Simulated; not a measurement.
InSb, DFT, LDA, PAW with the program's default frozen-core files, scalar-relativistic, run on 1 thread of Arm Neoverse V2 on a shared host.

The cell is COD entry 9008853, as deposited and not checked against the literature; nothing was relaxed. The listed cell was then made from it by scaling, straining or moving an atom.

Command: `dft run input.yaml --threads 1 --pin off --max-ram 3072MiB --backend cpu --events-out ev --progress --plain --runs-dir out`

```yaml
crystal:
  lattice:
    - [-0.064782, 3.206709, 3.206709]
    - [3.206709, -0.064782, 3.206709]
    - [3.206709, 3.206709, -0.064782]
  atoms:
    - { symbol: In, position: [0.0, 0.0, 0.0] }
    - { symbol: Sb, position: [0.75, 0.75, 0.75] }
kpoints:
  mp_grid: { grid: [10, 10, 10] }
scf:
  occupations: { method: fermi_dirac, width: 0.03 }
hamiltonian:
  xc: lda
  pseudopotentials: { kind: paw }
output:
  forces: true
  stress: true
  eigenvalues: true
  efg: { contact_densities: true }
  write_density: true
  write_potential: true
  elf: true
  volumetric_format: npy
```

Question: How large is the problem that the program sets up?

Answer: 116 irreducible k-points, 1327 plane waves at Γ, 18 bands.

Question: About how long does it take, and how much memory does it use?

Answer: 19 s of wall time for 7 SCF iterations, with a peak of 0.48 GiB. Times on shared machines scatter by tens of per cent.

Question: And the same cell and mesh by all-electron PAW (datasets made for this crystal), asked for forces, stress, eigenvalues, efg, on the same hardware?

Answer: 18 s, peak memory 0.7 GiB.
